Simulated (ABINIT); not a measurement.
A run of ABINIT 10.8.3 (patched build) is set up as follows.

run.abi

```
# Pseudopotentials
pp_dirpath "./"
pseudos "Zr.GGA_PBE-JTH.xml, O.GGA_PBE-JTH.xml"

# Structure
acell 3.5992763378 3.5992763378 3.5992763378 Angstrom
rprim
     0.0000000000     0.7071067812     0.7071067812
     0.7071067812     0.0000000000     0.7071067812
     0.7071067812     0.7071067812     0.0000000000
ntypat 2
znucl 40 8
natom 3
typat 1 2 2
xred
     0.0000000000     0.0000000000     0.0000000000
     0.7500000000     0.7500000000     0.7500000000
     0.2500000000     0.2500000000     0.2500000000
chkprim 0
chksymtnons 0
tolsym 1.0e-6

# Plane-wave basis
ecut 23.0
pawecutdg 45.0
pawxcdev 0

# k points
kptopt 1
ngkpt 9 9 9
nshiftk 1
shiftk 0.0 0.0 0.0

# Exchange and correlation
ixc 11

# Bands and occupations
nband 16
occopt 3
tsmear 0.05 eV

# SCF cycle
nstep 100
tolvrs 1.0e-9

# Output
iomode 3
prtwf 0
prtden 0
prteig 0
prtebands 0
enunit 2

# Relaxation
ionmov 2
ntime 60
tolmxf 0.0005
optcell 2
dilatmx 1.08
ecutsm 0.5
```

Potentials or basis: JTH PAW PBE v2.0.

Run with:

```sh
$ abinit run.abi > log 2>&1
```

(1) Estimate the relaxed cell.

(2) Estimate the relaxed volume.

(3) What does it give for the band gap on the k mesh?

Results:

(1) a = 3.616 Å, b = 3.616 Å, c = 3.616 Å, α = 60.00°, β = 60.00°, γ = 60.00°.

(2) 11.15 Å³/atom.

(3) 3.36 eV, indirect (least direct gap 3.84 eV).

Caveat: an odd mesh through Γ misses points on the zone boundary, where band edges often lie.

Time and hardware: the PBE cell relaxation behind this (3 atoms in its input) took 67 s (wall time) on one thread of Arm Neoverse V2. The host was shared with other jobs.
